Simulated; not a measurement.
# Equation of state of CsH

```xyz
2
Lattice="3.8184 0.0000 0.0000 0.0000 3.8184 0.0000 0.0000 0.0000 3.8184" Properties=species:S:1:pos:R:3 pbc="T T T"
Cs    0.0000    0.0000    0.0000
H     1.9092    1.9092    1.9092
```

Structure from Materials Project entry mp-632319 (possibly hypothetical), not relaxed further.

Spin–orbit coupling is left out, though it moves levels of the heavy atoms by tenths of an eV or more.

All numbers are computed: DFT, r2SCAN, all-electron LAPW, scalar-relativistic; DFT, r2SCAN, PAW with the program's default frozen-core files, scalar-relativistic.

For LAPW: a Γ-centred 8×8×8 k mesh, Fermi–Dirac smearing of 0.01 eV, basis error target 0.5 meV/atom, no spin polarisation. PAW takes a cutoff of 500 eV at this cell (files made with PBE, cores remade for this functional). The runs share mesh, smearing and spin set-up. Plane-wave (PAW) pressures include the program's estimate of the Pulay term.

The cell above is scaled evenly, with fractional coordinates and shape held.

Problem. Estimate the equilibrium volume and bulk modulus that full-potential LAPW gives for this fixed shape.

Solution. V0 = 27.74 Å³/atom, B0 = 14 GPa, B0′ = 4.6, from a third-order Birch–Murnaghan fit to these pressures:
| V/V(cell) | V (Å³/atom) | P, LAPW (GPa) | P, PAW (GPa) | gap on the k mesh, LAPW (eV) | free energy over the lowest listed, PAW (meV/atom) |
| --- | --- | --- | --- | --- | --- |
| 0.9600 | 26.723 | 0.57 | 0.57 | 3.17 | 1.7 |
| 0.9800 | 27.280 | 0.24 | 0.24 | 3.18 | 0.3 |
| 1.0000 | 27.837 | -0.05 | -0.05 | 3.18 | 0.0 |
| 1.0200 | 28.393 | -0.31 | -0.31 | 3.19 | 0.6 |
| 1.0400 | 28.950 | -0.54 | -0.54 | 3.15 | 2.1 |

PAW's V0 lies -0.01 % from the all-electron value and its B0 0.0 %. Symmetry fixes shape and coordinates here, so this is the relaxed modulus.

Time and hardware: 10 timed runs behind this (inputs of 2 atoms) took 4 to 12 s of wall time each (median 4.6 s), on one thread (processor not recorded). Launch command: `dft run input.yaml --threads 1 --pin off --max-ram 2048MiB --backend cpu --events-out ev --progress --plain --runs-dir out`. The program was a development build.
